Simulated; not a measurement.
Runs of the program on TiTeSe. The structure is trigonal, space group P3m1 (No. 156). The conventional cell has a = 3.685 Å, b = 3.685 Å, c = 6.635 Å, α = 90.00°, β = 90.00°, γ = 120.00°. Te (site symmetry 3m) has 3 Ti at 2.79 Å as nearest neighbours. Around Se (site symmetry 3m) lie 3 Ti at 2.54 Å. Around Ti (site symmetry 3m) lie 3 Se at 2.54 Å and 3 Te at 2.79 Å. The cell comes from a database or a generator and needn't be the stable form of this composition.

```tsv
level	spin	U	hubbard projectors	double counting	gap on the mesh (eV)	pressure (GPa)	largest force (eV/Å)
PBEsol+U	off	Ti d U = 5 eV	ortho-atomic (the default)	fll (the default)	0.08	1.8	0.45
PBEsol+U	off	Ti d U = 8 eV	ortho-atomic (the default)	fll (the default)	0.36	5.3	0.90
PBEsol	SOC, no magnetisation	-	-	-	none	(c)	0.10
PBEsol+U	off	Ti d U = 4 eV	ortho-atomic (the default)	fll (the default)	none	(d)	(a)
PBEsol+U	off	Ti d U = 3 eV	ortho-atomic (the default)	fll (the default)	none	(b)	0.17
```

Alike in all rows: task band structure; potentials or basis built-in PAW; cell as given; k mesh 8 × 8 × 4; cutoff (eV) 420; smearing fermi-dirac 0.05 eV.

**Question.** Estimate the missing entries.

**Answer.** (a) 0.29; (b) -0.5; (c) -2.6; (d) 0.5.

Caveats: this functional lacks dispersion, which binds the layers, so the pressure and a relaxed spacing across them are unreliable; the PAW data sets come from PBE, with cores solved anew for the run's functional, which leaves a small shift of forces and pressure; spin-orbit coupling is left out, which moves the levels of the heavy elements (some runs); U without spin polarisation on a metal has little footing (some runs).

A k mesh can miss the band edges, and rows without SOC leave out spin-orbit coupling on Se, Te.

A gap of «none» marks a metal or a gap under the smearing width.

Wall times with 3 atoms in the input: PBEsol+U band structure (4 runs), 15 to 20 s each; PBEsol band structure with spin-orbit coupling, 79 s. They ran on 2 threads of Arm Neoverse V1. Launch command: `dft run input.yaml --threads 2 --pin off --max-ram 5632MiB --backend cpu --events-out ev --progress --plain --runs-dir out`. Each time covers all that its run computed. The hosts were shared, and the program was a development build.
